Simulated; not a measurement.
# Random displacements in Li$_{3}$TaO$_{4}$

Method: DFT r2SCAN, scalar-relativistic, plane waves, PAW. Settings: plane waves to 500 eV, k-mesh 10×10×10 (Γ-centred), Gaussian smearing 0.05 eV. Spin–orbit coupling is left out, which matters for the heavy elements here. No spin polarisation. Energies are free energies at this smearing, counted from the undisturbed cell; pressure is positive in compression.

The starting cell (as given, not relaxed at this level, and it needn't be the usual structure):

```yaml
crystal:
  lattice:
    - [-2.06480, 2.06480, 4.35898]
    - [2.06480, -2.06480, 4.35898]
    - [2.06480, 2.06480, -4.35898]
  atoms:
    - { symbol: Li, position: [0.50000, 0.50000, 0.00000] }
    - { symbol: Li, position: [0.25000, 0.75000, 0.50000] }
    - { symbol: Li, position: [0.75000, 0.25000, 0.50000] }
    - { symbol: Ta, position: [0.00000, 0.00000, 0.00000] }
    - { symbol: O, position: [0.00000, 0.50000, 0.50000] }
    - { symbol: O, position: [0.77786, 0.77786, 0.00000] }
    - { symbol: O, position: [0.50000, 0.00000, 0.50000] }
    - { symbol: O, position: [0.22214, 0.22214, 0.00000] }
```

The atoms are displaced (Å, in the unstrained cell):

```csv
atom,ux,uy,uz
Li1,-0.046,0.047,-0.066
Li2,-0.042,0.050,0.036
Li3,0.007,-0.021,0.012
Ta4,0.139,0.000,-0.085
O5,-0.076,-0.061,0.092
O6,-0.140,-0.046,0.000
O7,0.070,0.037,-0.024
O8,0.089,-0.006,0.035
```

Strain (Voigt, engineering shear): (-0.0017, -0.0231, 0.0849, -0.0597, -0.1346, 0.0546).

(1) What are the energy change, the stress and the forces?

## Answers

(1) ΔE = 206.9 meV/atom; stress (xx, yy, zz, yz, xz, xy; compression positive) (4.76, 0.37, -27.53, 6.06, 9.36, -6.55) GPa; gap on the mesh 1.33 eV.
| atom | Fx (eV/Å) | Fy | Fz |
| --- | --- | --- | --- |
| Li1 | 0.57 | -0.40 | -0.05 |
| Li2 | 0.18 | -0.39 | -0.29 |
| Li3 | -0.28 | 0.11 | -0.44 |
| Ta4 | -1.65 | 0.26 | 0.99 |
| O5 | 1.47 | 0.47 | -0.67 |
| O6 | 0.86 | 0.18 | 3.33 |
| O7 | -0.45 | -0.58 | -0.29 |
| O8 | -0.70 | 0.36 | -2.58 |

Cost: 1 run of about 4.1 core-minutes, on Intel Xeon Platinum 8259CL (Skylake/Cascade Lake) (shared hosts).